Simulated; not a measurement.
**Compressing YTe: a fit and a missing row**

YTe, Fm-3m, a = 6.168 Å. The structure is a COD entry; whether it is the stable form wasn't checked. The program: PBE, PAW, 420 eV, Γ-centred 12×12×12 mesh on 2 atoms, Gaussian smearing 0.10 eV; no spin polarisation. Symmetry fixes shape and atoms, so the cell is only scaled; pressure is positive in compression.

| V (Å³/atom) | P (GPa) |
| --- | --- |
| 25.812 | 10.47 |
| 26.692 | 7.19 |
| 27.572 | 4.40 |
| 28.452 | ? |
| 29.332 | 0.01 |
| 30.212 | -1.71 |
| 31.092 | -3.18 |
| 32.265 | -4.79 |

Question: Take V0 = 29.332 Å³/atom, count pressures from its P0 = 0.01 GPa, fit the third-order Birch–Murnaghan form to the other rows, and predict the missing pressure.

Answer: With the Eulerian strain f = ½[(V0/V)^(2/3) − 1] and y = (P − P0)/[3f(1 + 2f)^(5/2)], the form is the line y = B0 + 1.5 B0 (B0′ − 4) f. Rows (f, y): 0.04448, 63.3; 0.03245, 63.0; 0.02106, 62.7; -0.00976, 61.7; -0.01905, 61.5; -0.03078, 60.9. Means f = 0.006400, y = 62.183; Σ(Δf)² = 0.004635, ΣΔfΔy = 0.1443; the slope is their ratio. y = 61.98 + 31.13 f GPa, so B0 = 62.0 GPa and B0′ = 4 + 2 × (31.13)/(3 × 61.98) = 4.33. At V = 28.452, f = 0.01026, y = 62.30 and P = 2.03 GPa. The run gave 2.03 GPa, the same to the digits shown.

Wall times with 2 atoms in the input, where recorded: PBE single point (7 runs), 3.5 to 6.3 s each on one thread of Arm Neoverse V1; PBE cell relaxation, 9.7 s on 2 threads of Arm Neoverse V2. This isn't a like-for-like benchmark. The hosts were shared, and the program was a development build.
